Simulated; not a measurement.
EuMg2Bi2:

```
Bi Eu Mg
1.0
     4.77160    0.00000    0.00000
    -2.38580    4.13233    0.00000
     0.00000    0.00000    7.83650
Bi Eu Mg
2 1 2
Cartesian
  0.0000 2.7549 5.8780
  2.3858 1.3774 1.9585
  0.0000 0.0000 0.0000
  0.0000 2.7549 2.9183
  2.3858 1.3774 4.9182
```

Base run:

- Program: an electronic-structure code
- Functional: PBE
- Potentials or basis: built-in PAW
- Cutoff: 420 eV (not typed: the program's choice for these potentials)
- k mesh: 6 × 6 × 3
- Occupations: fermi-dirac, width 0.05 eV
- Spin: collinear spin, ferromagnetic start
- Starting moments: [0.0, 0.0, 10.5, 0.0, 0.0] μB
- Fixed moment: 10.5 μB

Its results: pressure 3.9 GPa; site moments Bi +0.34; Eu +7.25; Mg +0.16 μB; largest force 0.204 eV/Å.

**Question.** The run is repeated on the same cell with these changes: fixed moment from 10.5 μB to 5.2 μB; moments at the start from [0.0, 0.0, 10.5, 0.0, 0.0] to [0.0, 0.0, 5.2, 0.0, 0.0]. What comes out?

**Answer.** Pressure 1.0 GPa; site moments Bi -0.13; Eu +6.46; Mg -0.08 μB; largest force 0.372 eV/Å.

Caveats: the total moment is fixed, so each spin has its own Fermi level; the thresholds are loose for stress.

Of two timed runs behind this (PBE single point; inputs of 5 atoms), the shorter took 19 s of wall time and the longer 28 s, on 2 threads of Arm Neoverse N1. Launch command: `dft run input.yaml --threads 2 --pin off --max-ram 5632MiB --backend cpu --events-out ev --progress --plain --runs-dir out`. The hosts were shared with other jobs. The program was a development build.
